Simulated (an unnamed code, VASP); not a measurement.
## SiGe in VASP and in the unnamed code

Contents of INCAR:

```
PREC = Accurate
ENCUT = 520
EDIFF = 1E-6
ISMEAR = 0
SIGMA = 0.03
LREAL = False
LASPH = True
NELM = 60
ALGO = Normal
ISIF = 2
LWAVE = False
LCHARG = False
GGA = PS
NBANDS = 26
```

KPOINTS

```
Automatic mesh
0
Gamma
  12 12 6
```

The input POSCAR:

```
SiGe
1.0
    4.2017906292      0.0000000000      0.0000000000
   -2.1008953146      3.6388574263      0.0000000000
    0.0000000000      0.0000000000      5.5527475639
Si Ge
2 2
Direct
    0.6666666667      0.3333333333      0.8745463420
    0.3333333333      0.6666666667      0.3745463420
    0.6666666667      0.3333333333      0.5004526580
    0.3333333333      0.6666666667      0.0004526580
```

Input for the unnamed code:

```yaml
crystal:
  lattice:
    - [4.2017906292, 0.0, 0.0]
    - [-2.1008953146, 3.6388574263, 0.0]
    - [0.0, 0.0, 5.5527475639]
  atoms:
    - { symbol: Si, position: [0.6666666667, 0.3333333333, 0.874546342] }
    - { symbol: Si, position: [0.3333333333, 0.6666666667, 0.374546342] }
    - { symbol: Ge, position: [0.6666666667, 0.3333333333, 0.500452658] }
    - { symbol: Ge, position: [0.3333333333, 0.6666666667, 0.000452658] }
basis:
  ecutwfc: 420
kpoints:
  mp_grid: { grid: [12, 12, 6] }
hamiltonian:
  xc: pbesol
scf:
  occupations: { method: gaussian, width: 0.03 }
output:
  forces: true
  stress: true
  eigenvalues: true
```

Alike in both runs: task single point; functional PBEsol; k mesh 12 × 12 × 6; occupations gaussian, width 0.03 eV; no spin polarisation.

```csv
,VASP,unnamed code
version,VASP 6.6.1,unnamed code
potentials or method,"VASP PAW PBE potentials, release 64 (Si, Ge_d)","scalar-relativistic, plane waves, PAW"
plane-wave cutoff (eV),520,420
valence electrons in the cell,36,36
```

```csv
,VASP,unnamed code,unnamed code less VASP
gap on the k mesh at the Fermi level (eV),none,none,-
pressure (GPa),7.9,8.0,+0.12
largest component of the traceless stress (GPa),38.75,38.83,+0.081
rms of the force components (eV/Å),2.575,2.585,+0.0105
```

Atom by atom the forces differ by 0.010 eV/Å (rms over components). A gap of «none» marks a metal or a gap that the smearing closes. With one functional, cell and mesh, what is left measures potentials, basis and numerics.

Caveats: the PAW data sets were made with another functional, which shifts forces and pressure a little (VASP).

Time and hardware:

- unnamed code: 9.3 s of wall time on 1 thread of an Intel Xeon Platinum 8259CL (Skylake/Cascade Lake), started by `dft run input.yaml --threads 1 --pin off --max-ram 2560MiB --backend cpu --events-out ev --progress --plain --runs-dir out`.

Each time is that of a single run on a host shared with other jobs, which can slow it. A run may also have computed things that aren't shown. The unnamed code was a development build.
